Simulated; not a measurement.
GaP: the effect of functional

GaP:

```xyz
4
Lattice="1.9686 1.1366 6.5154 -1.9686 1.1366 6.5154 0.0000 -2.2731 6.5154" Properties=species:S:1:pos:R:3 pbc="T T T"
Ga    0.0000    0.0000   11.0364
Ga    0.0000    0.0000    8.5099
P     0.0000    0.0000   18.4246
P     0.0000    0.0000    1.1217
```

Measurements of this composition are mostly on another form, of space group No. 216.

The cell isn't the ideal one: volume scaled by 1.04.

Alike in all runs:

- Program: an electronic-structure code
- Task: single point
- Potentials or basis: all-electron LAPW, scalar-relativistic
- Basis error allowed: 0.002 eV/atom
- k mesh: 8 × 8 × 8
- Occupations: fermi-dirac, width 0.05 eV
- Spin: no spin polarisation

**Question.** One run gave: gap on the mesh 1.05 eV; pressure -4.9 GPa; largest force 0.04 eV/Å. Which functional did it use?
A. PBEsol
B. LDA
C. r2SCAN

**Answer.** C.

```csv
functional,cutoff,gap on the mesh (eV),pressure (GPa),largest force (eV/Å)
LDA,276 eV (chosen from the basis error),0.68,-6.9,0.03
PBEsol,275 eV (chosen from the basis error),0.71,-5.2,0.01
r2SCAN,275 eV (chosen from the basis error),1.05,-4.9,0.04
```

A k mesh can miss the band edges.

Wall time of the runs with 4 atoms in the input: LDA single point, 21 s; PBEsol single point, 21 s; r2SCAN single point, 24 s. They ran on 2 threads of Arm Neoverse V2. Each time covers all that its run computed. The hosts were shared, and the program was a development build.
